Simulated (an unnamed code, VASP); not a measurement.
Two plane-wave programs on AlAu

```
Al Au
1.0
     3.22394    0.00000    0.00000
     0.00000    3.22394    0.00000
     0.00000    0.00000    3.22394
Al Au
1 1
Cartesian
  -0.0484 -0.0484 -0.0484
  1.6603 1.6603 1.6603
```

Change from the starting cell: shortest bond scaled by 0.94, PAW files.

Alike in both runs: task electric field gradients; functional r2SCAN; k mesh 9 × 9 × 9; occupations fermi-dirac, width 0.05 eV; no spin polarisation.

```csv
,VASP,unnamed code
version,VASP 6.6.1,unnamed code
potentials or method,"VASP PAW PBE potentials, release 64 (Al, Au)","PAW with the unnamed code's default frozen-core files, scalar-relativistic"
plane-wave cutoff (eV),520,500
valence electrons in the cell,14,22
```

VASP gave:

```
pressure (GPa)                                                 : -4.1
largest component of the traceless stress (GPa)                : 0.78
rms of the force components (eV/Å)                             : 0.168
Vzz of the field gradient on the site that differs most (V/Å²) : -1.4
```

Which values does the unnamed code return?

Pressure (GPa): -3.8; largest component of the traceless stress (GPa): 0.78; rms of the force components (eV/Å): 0.170; Vzz of the field gradient on the site that differs most (V/Å²): 4.5.

Atom by atom the forces differ by 0.002 eV/Å (rms over components). The two sets of potentials don't hold the same shells in valence. The unnamed code warned: «gradients_without_spin_orbit».

Caveats: the PAW data sets were made with another functional, which shifts forces and pressure a little (VASP). The runs have no spin-orbit coupling, so splittings on Au are missing.

Time and hardware:

|  | VASP | unnamed code |
| --- | --- | --- |
| wall time | not given | 11 s |
| run on | 1 core | 1 thread |
| processor | Intel Xeon 6975P-C (Granite Rapids) | Arm Neoverse V2 |
| launch command | `mpirun -np 1 vasp_std > vasp.out` | `dft run input.yaml --threads 1 --pin off --max-ram 2048MiB --backend cpu --events-out ev --progress --plain --runs-dir out` |

Each time is that of a single run on a host shared with other jobs, which can slow it. A time includes anything else that the run computed. The unnamed code was a development build.
